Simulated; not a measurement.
# AgI (Iodargyrite) (P6_3mc): notebook

The runs below take AgI (Iodargyrite) through single point, equation of state, with PBEsol.

Program: an electronic-structure code. These are calculated values, not measurements. Logs are shortened: lines on timing, memory, paths and dates and some standing lists are left out, and cuts for length are marked.

### 1 Starting point

The structure is hexagonal, space group P6_3mc (No. 186). Conventional cell: a = 4.590 Å, b = 4.590 Å, c = 7.520 Å, α = 90.00°, β = 90.00°, γ = 120.00°. Around I (site symmetry 3m) lie 4 Ag at 2.78 to 2.82 Å. Ag (site symmetry 3m) is surrounded by 4 I at 2.78 to 2.82 Å.

### 2 Single point, PBEsol, 32.24 Å³/atom (volume scaled by 0.94)

Input file input.yaml:

```yaml
crystal:
  lattice:
    - [4.496300239, 0.0, 0.0]
    - [-2.2481501195, 3.89391023, 0.0]
    - [0.0, 0.0, 7.3664875375]
  atoms:
    - { symbol: I, position: [0.3333333333, 0.6666666667, 0.5] }
    - { symbol: I, position: [0.6666666667, 0.3333333333, 0.0] }
    - { symbol: Ag, position: [0.3333333333, 0.6666666667, 0.13] }
    - { symbol: Ag, position: [0.6666666667, 0.3333333333, 0.63] }
hamiltonian:
  xc: pbesol
  pseudopotentials: { kind: paw }
kpoints:
  mp_grid: { grid: [7, 7, 4] }
scf:
  occupations: { method: fermi_dirac, width: 0.05 }
output:
  forces: true
  stress: true
  eigenvalues: true
  write_density: true
  write_potential: true
  elf: true
  volumetric_format: npy
```

Potentials or basis: built-in PAW.

Run with:

```sh
> dft run input.yaml --threads 2 --pin off --max-ram 5632MiB --backend cpu --events-out ev --progress --plain --runs-dir out
```

Standard output:

```text
Warning: RAYON_NUM_THREADS=2 ignored (pool sized by the plan → 2); use --threads N
Engine: dft, x86_64-unknown-linux-gnu
Pseudopotentials: kind: paw
Pseudopotential: I, paw, valence charge 17, recommended cutoff 420 eV (normal), I.paw
Pseudopotential: Ag, paw, valence charge 19, recommended cutoff 420 eV (normal), Ag.paw
Functional definition: PBEsol
  exchange = pbesol_x
  correlation = pbesol_c
Crystal: 4 atoms, lattice volume = 128.974 Å³
Basis set: ecut = 420 eV, 2539 PW (Γ), exchange–correlation on 64×64×100 points (8 copies of the dense FFT grid, shifted against one another)
Bands: 44, of which v1, the nominal top of the filled ones, is band 36 counted from 1 (35 counted from 0)
Symmetry: 12 space group operations
Space group: P63mc (ITA 186), of the structure as read, at distance tolerance 5.1e-5 Å
k-points: 24 of 196 (time reversal used)
Non-local potential: I, projectors of the file, l = 0: 2, l = 1: 2, l = 2: 2, l = 3: 2
Non-local potential: Ag, projectors of the file, l = 0: 3, l = 1: 2, l = 2: 2, l = 3: 1
PAW form: soft (Blöchl's): semilocal exchange-correlation on the pseudo side does not see the compensation charge
PAW frozen core: I, regenerated for the run's functional, and the local potential with it (the file was generated under x = pbe(κ = 0.804, μ = 0.2195149727645171), c = pbe(β = 0.06672455060314922))
PAW frozen core: Ag, regenerated for the run's functional, and the local potential with it (the file was generated under x = pbe(κ = 0.804, μ = 0.2195149727645171), c = pbe(β = 0.06672455060314922))
PAW one-centre angular grid: I, 590 points (default); XC on 64 Gauss nodes
PAW one-centre angular grid: Ag, 590 points (default); XC on 64 Gauss nodes
Initial density: superposition of atomic densities (neutral atoms: chi_scale 0, normalization atom), corrected by the library's trained network
Initial wavefunctions: pseudopotential atomic-orbital guess
Functional: x = pbesol(κ = 0.804, μ = 0.12345679012345678), c = pbesol(β = 0.046)
SCF iter   1: F=—  HF=-29909.819695 eV  |F-HF|=—  |Δ(HF+E_count)|=         —  Δρ=4.46e-3  dr2=2.55e-2  ethr=1.77e-3  ⟨swp⟩=8.1  Hψ=4670  notcnv=0  defer=14
preconditioner: auto → Resta (q_TF=auto, 2.476 Å⁻¹)  ε∞=5.0  [insulator: Δε(μ)=1.193 eV  Ē_g=9.789 eV  σ=0.050 eV  W_gap=1.00  n_scr=34 (ndim 8)  ℏωp=19.6 eV  f_vac=0.201  D(μ)=0.00/eV (n_scr^D=0)  ε∞_Penn≈5.0]
SCF iter   2: F=—  HF=-29909.813197 eV  |F-HF|=—  |Δ(HF+E_count)|=   6.50e-3  Δρ=1.58e-3  dr2=4.19e-3  ethr=3.54e-5  ⟨swp⟩=2.0  Hψ=1688  notcnv=0  defer=49
SCF iter   3: F=—  HF=-29909.812598 eV  |F-HF|=—  |Δ(HF+E_count)|=   5.99e-4  Δρ=6.40e-4  dr2=7.85e-4  ethr=5.83e-6  ⟨swp⟩=2.0  Hψ=1413  notcnv=0  defer=49
SCF iter   4: F=—  HF=-29909.812739 eV  |F-HF|=—  |Δ(HF+E_count)|=   1.41e-4  Δρ=1.68e-4  dr2=6.54e-5  ethr=1.09e-6  ⟨swp⟩=2.0  Hψ=1418  notcnv=0  defer=49
SCF iter   5: F=—  HF=-29909.812824 eV  |F-HF|=—  |Δ(HF+E_count)|=   8.44e-5  Δρ=7.16e-5  dr2=1.14e-5  ethr=9.09e-8  ⟨swp⟩=2.0  Hψ=1418  notcnv=0  defer=49
SCF iter   6: F=—  HF=-29909.812845 eV  |F-HF|=—  |Δ(HF+E_count)|=   2.15e-5  Δρ=1.48e-5  dr2=4.56e-7  ethr=1.58e-8  ⟨swp⟩=2.0  Hψ=1418  notcnv=0  defer=49
SCF iter   7: F=-29909.812847 eV  HF=-29909.812847 eV  |F-HF|=8.49e-8  |Δ(HF+E_count)|=   1.48e-6  Δρ=4.78e-6  dr2=4.55e-8  ethr=1.39e-10  ⟨swp⟩=16.0  Hψ=7874  notcnv=0
SCF 1 converged in 7 iterations: F = -29909.812847 eV  dr2 = 4.55e-8
SCF converged after 7 iterations
Free energy (F): -29909.812847 eV
Harris-Foulkes:  -29909.812847 eV  (|F-HF|=8.49e-8)
Internal energy: -29909.812847 eV  (E = F + TS)
E sigma→0 (E₀):  -29909.812847 eV
Entropy (-TS):   -0.000000 eV (-0.000 meV/atom)
Fermi energy:    8.237651 eV
--- Per-component energies (eV) ---
  E_band       = -1520.351056
  E_kinetic    = 1436.031274
  E_local      = -10779.361360  (includes V_loc(G=0)·N_el)
  E_nonlocal   = -7.184234
  E_hartree    = 5108.862560
  E_xc         = -619.342655
  E_vxc        = -722.524200  (∫ρ·V_xc dr)
  E_paw        = -17147.831004  (= ΣΔE_a)
  E_vpaw       = -1665.038034  (= ΣTr[D̂ρ^β])
  E_aug_tail   = 0.000639  (compensation charges beyond the density's cutoff)
  E_ewald      = -7902.457829
  E_core_change = 1.469762  (= ΣΔE_core)
  E_smearing   = -0.000000  (= −TS)
  E_closure    = 0.000000  (closes the sum)
  Σ components = -29909.812847   (vs F -29909.812847, Δ=0.00e0)
--- Forces (eV/Å), atoms counted from 1 ---
  atom   1  I     -0.00000000    -0.00000000     0.10144780
  atom   2  I      0.00000000     0.00000000     0.10144780
  atom   3  Ag    -0.00000000    -0.00000000    -0.10143229
  atom   4  Ag    -0.00000000     0.00000000    -0.10143229
  max |Σ_I F_I| component: 3.10e-5 eV/Å
--- Stress (GPa, compression-positive) ---
        1.253643       0.000000       0.000000
        0.000000       1.253643       0.000000
        0.000000       0.000000       2.029948
  P = ⅓ Tr σ = 1.5124 GPa (15.124 kbar)
--- Band table (eV; the first three rows and the last of 24) ---
  k-point 0: bands = ["-83.1542", "-83.1542", "-46.7012", "-46.7010", "-46.6914", "-46.6914", "-46.6914", "-46.6914", "-37.4124", "-37.4119", "-37.4072", "-37.4072", "-37.4072", "-37.4072", "-37.4010", "-37.4010", "-37.4009", "-37.4009", "-5.6123", "-5.2591", "2.9471", "2.9539", "3.0299", "3.0299", "3.2053", "3.2053", "4.1812", "4.1812", "4.2857", "4.2857", "4.3805", "6.7417", "6.7417", "7.5431", "7.5892", "7.5892", "8.8277", "10.1299", "13.1955", "13.1955", "13.3274", "14.1799", "14.1799", "14.9664"]
  k-point 1: bands = ["-83.1542", "-83.1542", "-46.7012", "-46.7010", "-46.6914", "-46.6914", "-46.6914", "-46.6914", "-37.4123", "-37.4120", "-37.4072", "-37.4072", "-37.4072", "-37.4072", "-37.4010", "-37.4010", "-37.4009", "-37.4009", "-5.5630", "-5.3134", "2.8736", "2.9012", "3.0493", "3.0493", "3.1722", "3.1722", "4.2016", "4.2016", "4.2767", "4.2767", "4.7950", "6.7953", "6.8576", "6.8576", "7.4557", "7.4557", "9.5577", "10.1824", "12.9789", "13.2709", "13.2709", "13.9382", "13.9382", "14.2657"]
  k-point 2: bands = ["-83.1542", "-83.1542", "-46.7011", "-46.7011", "-46.6914", "-46.6914", "-46.6914", "-46.6914", "-37.4121", "-37.4121", "-37.4072", "-37.4072", "-37.4072", "-37.4072", "-37.4009", "-37.4009", "-37.4009", "-37.4009", "-5.4407", "-5.4407", "2.8359", "2.8359", "3.1041", "3.1041", "3.1041", "3.1041", "4.2447", "4.2447", "4.2447", "4.2447", "5.7184", "5.7184", "7.1480", "7.1480", "7.1480", "7.1480", "10.1803", "10.1803", "13.1556", "13.1556", "13.5323", "13.5323", "13.5323", "13.5323"]
  k-point 23: bands = ["-83.1542", "-83.1542", "-46.7011", "-46.7011", "-46.6916", "-46.6916", "-46.6915", "-46.6915", "-37.4120", "-37.4120", "-37.4074", "-37.4074", "-37.4072", "-37.4072", "-37.4010", "-37.4010", "-37.4009", "-37.4009", "-5.1849", "-5.1849", "2.8826", "2.8826", "3.1742", "3.1742", "3.4350", "3.4350", "4.2040", "4.2040", "4.4248", "4.4248", "4.6336", "4.6336", "5.5368", "5.5368", "6.3052", "6.3052", "11.4022", "11.4022", "13.0147", "13.0147", "13.5256", "13.5256", "15.1292", "15.1292"]
```

It took 8.7 s on 2 threads of Intel Xeon at 2.70GHz, shared host; peak memory 0.45 GiB.

What came out:

| Property | Result |
| --- | --- |
| Free energy | -29909.8128 eV |
| Pressure | 1.5 GPa |
| Largest force | 0.101 eV/Å |
| Band gap on the k mesh | 1.24 eV, direct |

Caveat: odd divisions of the mesh miss points on the zone boundary, where band edges often lie, so the gap on the mesh can be too wide; spin-orbit coupling is left out, which moves the levels of the heavy elements; the PAW data sets come from PBE, with cores solved anew for the run's functional, which leaves a small shift of forces and pressure.

### 3 Single point, PBEsol, 32.93 Å³/atom (volume scaled by 0.96)

Changes to input.yaml since step 2:

```diff
@@ -2,5 +2,5 @@
   lattice:
-    - [4.496300239, 0.0, 0.0]
-    - [-2.2481501195, 3.89391023, 0.0]
-    - [0.0, 0.0, 7.3664875375]
+    - [4.5279653685, 0.0, 0.0]
+    - [-2.2639826842, 3.9213330366, 0.0]
+    - [0.0, 0.0, 7.4183659196]
   atoms:
@@ -21,5 +21 @@
   eigenvalues: true
-  write_density: true
-  write_potential: true
-  elf: true
-  volumetric_format: npy
```

Potentials or basis: built-in PAW.

Run with:

```sh
> dft run input.yaml --threads 2 --pin off --max-ram 5632MiB --backend cpu --events-out ev --progress --plain --runs-dir out
```

Run time: 6.6 s. Hardware: 2 threads of Intel Xeon at 2.70GHz, shared host; peak memory 0.44 GiB.

Results (log left out):

```yaml
Free_energy: -29909.8314 eV
Pressure: 0.7 GPa
Largest_force: 0.094 eV/Å
Band_gap_on_the_k_mesh: 1.24 eV, direct
```

Caveat: odd divisions of the mesh miss points on the zone boundary, where band edges often lie, so the gap on the mesh can be too wide; spin-orbit coupling is left out, which moves the levels of the heavy elements; the PAW data sets come from PBE, with cores solved anew for the run's functional, which leaves a small shift of forces and pressure.

### 4 Single point, PBEsol, 33.62 Å³/atom (volume scaled by 0.98)

Changes to input.yaml since step 3:

```diff
@@ -2,5 +2,5 @@
   lattice:
-    - [4.5279653685, 0.0, 0.0]
-    - [-2.2639826842, 3.9213330366, 0.0]
-    - [0.0, 0.0, 7.4183659196]
+    - [4.5591937027, 0.0, 0.0]
+    - [-2.2795968513, 3.9483775673, 0.0]
+    - [0.0, 0.0, 7.4695286806]
   atoms:
```

Run with:

```sh
> dft run input.yaml --threads 2 --pin off --max-ram 5632MiB --backend cpu --events-out ev --progress --plain --runs-dir out
```

Wall time 6.4 s (2 threads of Intel Xeon at 2.70GHz, shared host); peak memory 0.45 GiB.

The run converged. Its results:

```yaml
Free_energy: -29909.8366 eV
Pressure: -0.1 GPa
Largest_force: 0.086 eV/Å
Band_gap_on_the_k_mesh: 1.24 eV, direct
```

Caveat: odd divisions of the mesh miss points on the zone boundary, where band edges often lie, so the gap on the mesh can be too wide; spin-orbit coupling is left out, which moves the levels of the heavy elements; the PAW data sets come from PBE, with cores solved anew for the run's functional, which leaves a small shift of forces and pressure.

### 5 Single point, PBEsol, 34.30 Å³/atom

Changes to input.yaml since step 4:

```diff
@@ -2,5 +2,5 @@
   lattice:
-    - [4.5591937027, 0.0, 0.0]
-    - [-2.2795968513, 3.9483775673, 0.0]
-    - [0.0, 0.0, 7.4695286806]
+    - [4.59, 0.0, 0.0]
+    - [-2.295, 3.9750566034, 0.0]
+    - [0.0, 0.0, 7.52]
   atoms:
@@ -21 +21,5 @@
   eigenvalues: true
+  write_density: true
+  write_potential: true
+  elf: true
+  volumetric_format: npy
```

Run with:

```sh
> dft run input.yaml --threads 2 --pin off --max-ram 5632MiB --backend cpu --events-out ev --progress --plain --runs-dir out
```

Wall time 9 s (2 threads of Intel Xeon at 2.70GHz, shared host); peak memory 0.46 GiB.

Results (log left out):

- Free energy: -29909.8299 eV
- Pressure: -0.7 GPa
- Largest force: 0.079 eV/Å
- Band gap on the k mesh: 1.24 eV, direct

Caveat: odd divisions of the mesh miss points on the zone boundary, where band edges often lie, so the gap on the mesh can be too wide; spin-orbit coupling is left out, which moves the levels of the heavy elements; the PAW data sets come from PBE, with cores solved anew for the run's functional, which leaves a small shift of forces and pressure.

### 6 Single point, PBEsol, 34.99 Å³/atom (volume scaled by 1.02)

Changes to input.yaml since step 5:

```diff
@@ -2,5 +2,5 @@
   lattice:
-    - [4.59, 0.0, 0.0]
-    - [-2.295, 3.9750566034, 0.0]
-    - [0.0, 0.0, 7.52]
+    - [4.6203982369, 0.0, 0.0]
+    - [-2.3101991184, 4.0013822488, 0.0]
+    - [0.0, 0.0, 7.5698027759]
   atoms:
@@ -21,5 +21 @@
   eigenvalues: true
-  write_density: true
-  write_potential: true
-  elf: true
-  volumetric_format: npy
```

Potentials or basis: built-in PAW.

Run with:

```sh
> dft run input.yaml --threads 2 --pin off --max-ram 5632MiB --backend cpu --events-out ev --progress --plain --runs-dir out
```

Run time: 5.5 s. Hardware: 2 threads of Intel Xeon at 2.70GHz, shared host; peak memory 0.45 GiB.

The run converged. Its results:

| Property | Result |
| --- | --- |
| Free energy | -29909.8128 eV |
| Pressure | -1.3 GPa |
| Largest force | 0.073 eV/Å |
| Band gap on the k mesh | 1.24 eV, direct |

Caveat: odd divisions of the mesh miss points on the zone boundary, where band edges often lie, so the gap on the mesh can be too wide; spin-orbit coupling is left out, which moves the levels of the heavy elements; the PAW data sets come from PBE, with cores solved anew for the run's functional, which leaves a small shift of forces and pressure.

### 7 Single point, PBEsol, 35.67 Å³/atom (volume scaled by 1.04)

Changes to input.yaml since step 6:

```diff
@@ -2,5 +2,5 @@
   lattice:
-    - [4.6203982369, 0.0, 0.0]
-    - [-2.3101991184, 4.0013822488, 0.0]
-    - [0.0, 0.0, 7.5698027759]
+    - [4.6504016635, 0.0, 0.0]
+    - [-2.3252008318, 4.0273659785, 0.0]
+    - [0.0, 0.0, 7.6189587167]
   atoms:
```

Run with:

```sh
> dft run input.yaml --threads 2 --pin off --max-ram 5632MiB --backend cpu --events-out ev --progress --plain --runs-dir out
```

Run time: 7.4 s. Hardware: 2 threads of Intel Xeon at 2.70GHz, shared host; peak memory 0.45 GiB.

It converged, with:

```
Free energy            : -29909.7867 eV
Pressure               : -1.8 GPa
Largest force          : 0.067 eV/Å
Band gap on the k mesh : 1.24 eV, direct
```

Caveat: odd divisions of the mesh miss points on the zone boundary, where band edges often lie, so the gap on the mesh can be too wide; spin-orbit coupling is left out, which moves the levels of the heavy elements; the PAW data sets come from PBE, with cores solved anew for the run's functional, which leaves a small shift of forces and pressure.

### 8 Single point, PBEsol, 36.36 Å³/atom (volume scaled by 1.06)

Changes to input.yaml since step 7:

```diff
@@ -2,5 +2,5 @@
   lattice:
-    - [4.6504016635, 0.0, 0.0]
-    - [-2.3252008318, 4.0273659785, 0.0]
-    - [0.0, 0.0, 7.6189587167]
+    - [4.6800228549, 0.0, 0.0]
+    - [-2.3400114275, 4.0530186827, 0.0]
+    - [0.0, 0.0, 7.6674884246]
   atoms:
```

Run with:

```sh
> dft run input.yaml --threads 2 --pin off --max-ram 5632MiB --backend cpu --events-out ev --progress --plain --runs-dir out
```

It took 6.8 s on 2 threads of Intel Xeon at 2.70GHz, shared host; peak memory 0.46 GiB.

It converged, with:

- Free energy: -29909.7526 eV
- Pressure: -2.2 GPa
- Largest force: 0.061 eV/Å
- Band gap on the k mesh: 1.24 eV, direct

Caveat: odd divisions of the mesh miss points on the zone boundary, where band edges often lie, so the gap on the mesh can be too wide; spin-orbit coupling is left out, which moves the levels of the heavy elements; the PAW data sets come from PBE, with cores solved anew for the run's functional, which leaves a small shift of forces and pressure.

### 9 Equation of state, PBEsol

Potentials or basis: built-in PAW.

No new run: the results of the series are fitted here.

What came out:

| Quantity | Value |
| --- | --- |
| Equilibrium volume | 33.56 Å³/atom |
| Bulk modulus at fixed shape and positions | 34 GPa |
| Pressure derivative of the bulk modulus | 5.4 |

Energy against volume, from the lowest point:
```
volume (Å³/atom)  energy (meV/atom)
          32.243               5.93
          32.929               1.28
          33.616               0.00
          34.302               1.67
          34.988               5.93
          35.674              12.46
          36.360              20.98
```

Caveat: the cell was scaled at fixed shape and fractional positions, which overstates the stiffness of a crystal with free parameters, most of all of layers and chains. Spin-orbit coupling is left out, which matters for the levels of I.
